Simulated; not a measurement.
**What a trial cell of SiS2 relaxes into**

All numbers below come from an electronic-structure code, DFT PBE, scalar-relativistic, plane waves, PAW. Cutoff 420 eV, Gaussian smearing, Γ-centred meshes. Cell and atoms relax first on a coarse mesh and then on a finer one. In between, the cell is made exact in the group found at 0.06 Å. In metals the finer mesh still leaves noise of several meV/atom or more. The steps can't lower the symmetry of their start. No spin polarisation.

The cell of SiS2 is invented: random cell by space group and Wyckoff sites (Imma, No. 74). Lengths were set from tabulated atomic sizes, so they are only a guess.

```xyz
6
Lattice="-2.4560 3.6990 3.7634 2.4560 -3.6990 3.7634 2.4560 3.6990 -3.7634" Properties=species:S:1:pos:R:3 pbc="T T T"
Si    0.0000    1.8495    1.6369
Si    2.4560    1.8495    2.1265
S     2.4560   -1.8495    1.9136
S     0.0000    5.5485    1.8498
S     0.0000    1.8495    0.0016
S     2.4560    1.8495    3.7617
```

Energies over the elements count from the elements' standard structures at the same level, with no fitted energy shifts.

Question: Which structure results?

Answer: The symmetry stays Imma (No. 74). The volume per atom shrinks by 5.3 %, from 22.8 to 21.6 Å³. The shortest distance goes from 1.64 Å (Si–S) to 2.18 Å (Si–S). The energy falls by about 2.0 eV/atom (the start's value is from the coarse mesh). Conventional cell: a = 4.385 Å, b = 4.843 Å, c = 12.195 Å. Si is surrounded by 1 S at 2.18 Å, 2 S at 2.44 Å and 2 Si at 2.48 Å; S on its first site is surrounded by 2 S at 2.27 Å and 2 Si at 2.44 Å; S on its second site has 1 Si at 2.18 Å and 2 S at 2.49 Å.

```cif
data_structure
_symmetry_space_group_name_H-M 'P 1'
_symmetry_Int_Tables_number 1
_cell_length_a 6.9172
_cell_length_b 6.9172
_cell_length_c 6.9172
_cell_angle_alpha 143.040
_cell_angle_beta 139.016
_cell_angle_gamma 56.362
_cell_volume 129.49
loop_
_atom_site_label
_atom_site_type_symbol
_atom_site_fract_x
_atom_site_fract_y
_atom_site_fract_z
_atom_site_occupancy
Si1 Si 0.45244 0.20244 0.25000 1
Si2 Si 0.54756 0.79756 0.75000 1
S1 S 0.02437 0.77437 0.25000 1
S2 S 0.97563 0.22563 0.75000 1
S3 S 0.27388 0.02388 0.25000 1
S4 S 0.72612 0.97612 0.75000 1
```

Question: Give its energy and gap.

Answer: The energy over the elements is +0.05 eV/atom and the gap on the 12×12×12 mesh of the 6-atom cell is 0 eV (a metal).

The separate elements lie lower, so it is unstable against them.

The last run used Gaussian smearing of 0.10 eV. The reference form of S is held partly by dispersion forces, which this level lacks. A structure relaxed within its symmetry needn't be a true minimum. Another cell of SiS2 relaxed alike, in Ibam (a cell as deposited in COD), lies 0.73 eV/atom lower, so this cell isn't the stable form at this level.

Wall times with 6 atoms in the input, where recorded: PBE single point, 4 s; PBE cell relaxation (4 runs), 49 s to 24 min each. They ran on one thread of Arm Neoverse V1. Launch command: `dft run input.yaml --threads 1 --pin off --max-ram 2560MiB --backend cpu --events-out ev --progress --plain --runs-dir out`. The times give a sense of scale, and aren't a controlled comparison. The hosts were shared, so the times are rough. The program was a development build.
